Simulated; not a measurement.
## One atom moved along a line in BaScO₂F

All numbers below come from an electronic-structure code, DFT PBE, scalar-relativistic, plane waves, PAW. Settings: plane waves to 420 eV, k-mesh 6×6×6 (Γ-centred), Gaussian smearing 0.05 eV. No spin polarisation. Energies are free energies at this smearing, counted from the undisturbed cell; pressure is positive in compression.

The starting cell (relaxed at this level; it needn't be the usual structure):

```
Ba Sc O F
1.0
     4.19236    0.00000    0.00000
     0.00000    4.19236    0.00000
     0.00000    0.00000    4.19557
Ba Sc O F
1 1 2 1
Direct
  0.50000 0.50000 0.50000
  0.00000 0.00000 0.00000
  0.50000 0.00000 0.00000
  0.00000 0.50000 0.00000
  0.00000 0.00000 0.50000
```

Atom 2 (Sc) is moved by x along the Cartesian unit vector (0.577, 0.577, 0.577); the cell and all other atoms stay fixed.

(x (Å), ΔE (meV/cell)): (-0.2000, 168.9), (-0.1200, 58.8), (-0.0400, 6.4), (0.0000, 0.0), (0.0600, 14.5), (0.0800, 25.8), (0.1000, 40.6), (0.1400, 80.6), (0.1600, 106.1), (0.1800, 135.5)

By symmetry 0.2000 repeats -0.2000, -0.1600 repeats 0.1600, 0.1200 repeats -0.1200, -0.0800 repeats 0.0800, 0.0400 repeats -0.0400 in energy, with the opposite slope along the path.

Cost: 10 runs of about 1 core-minutes in all, on Intel Xeon 6975P-C (Granite Rapids) (shared hosts).